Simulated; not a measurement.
# CaHg: compression at zero temperature

An exercise on one series of results from a longer session: the logs are not shown, and one member is left open.

Method: DFT PBEsol, scalar-relativistic, plane waves, PAW.

### The system as given

Symmetry: Pm-3m, No. 221, cubic system. Conventional cell: a = 3.755 Å, b = 3.755 Å, c = 3.755 Å, α = 90.00°, β = 90.00°, γ = 90.00°. Ca (site symmetry m-3m) has 8 Hg at 3.25 Å as nearest neighbours. Hg (site symmetry m-3m) is surrounded by 8 Ca at 3.25 Å.

Structure file:

```xyz
2
Lattice="3.7547 0.0000 0.0000 0.0000 3.7547 0.0000 0.0000 0.0000 3.7547" Properties=species:S:1:pos:R:3 pbc="T T T"
Ca    0.0000    0.0000    0.0000
Hg    1.8773    1.8773    1.8773
```

Source of the structure: the Materials Project (structure only).

The first run:

(A quick probe on a coarse mesh, which set the mesh and smearing, is not shown.)

Contents of input.yaml:

```yaml
crystal:
  lattice:
    - [3.75465468, 0.0, 0.0]
    - [0.0, 3.75465468, 0.0]
    - [0.0, 0.0, 3.75465468]
  atoms:
    - { symbol: Ca, position: [0.0, 0.0, 0.0] }
    - { symbol: Hg, position: [0.5, 0.5, 0.5] }
basis:
  ecutwfc: 420
kpoints:
  mp_grid: { grid: [12, 12, 12] }
hamiltonian:
  xc: pbesol
scf:
  occupations: { method: gaussian, width: 0.1 }
output:
  forces: true
  stress: true
  eigenvalues: true
relax:
  adjacent_minimum: "off"
  f_tol: 0.005
  max_steps: 80
  cell: { stress_tol: 0.05 }
```

Steps of the session up to this table: Full relaxation; Target pressure -2 GPa; Relaxing at 2 GPa; Relaxing at 5 GPa; Target pressure 10 GPa; 20 GPa; Target pressure 40 GPa.

One table of the session follows, with a row left open; its other results are not shown here.

Lengths are those of the vectors of the cell that was run:

```
P (GPa)  V (Å³/atom)  a (Å)  b (Å)  c (Å)  ΔH (eV/atom)
     -2        27.14  3.786  3.786  3.786        -0.329
      0        25.71  3.719  3.719  3.719         0.000
      2        24.63  3.666  3.666  3.666         0.314
      5            ?      ?      ?      ?             ?
     10        21.88  3.524  3.524  3.524         1.467
     20        19.90  3.414  3.414  3.414         2.766
     40        17.54  3.273  3.273  3.273         5.088
```

Q: Estimate the row for P (GPa) = 5 from the others.

Worked estimate for «V (Å³/atom)». A straight line through the neighbours (2, 24.63) and (10, 21.88) gives 24.63 + (21.88 − 24.63) × (5 − 2) / (10 − 2) = 23.60; a parabola fitted to 4 rows on both sides gives 23.51.

The run gave: V (Å³/atom): 23.39; a (Å): 3.603; b (Å): 3.603; c (Å): 3.603; ΔH (eV/atom): 0.763. In «V (Å³/atom)» the line misses by +0.21 and the parabola by +0.12.

ΔH is E + PV over the energy at zero pressure; a, b and c are the vectors of the computed cell. 

Time and hardware: 8 timed runs behind this (inputs of 2 atoms) needed 1.5 to 16 s of wall time each (median 14 s), on one thread (processor not recorded). Of these: PBEsol single point, 1.5 s; PBEsol cell relaxation, 15 s. The times give a sense of scale, and aren't a controlled comparison. The program was a development build.
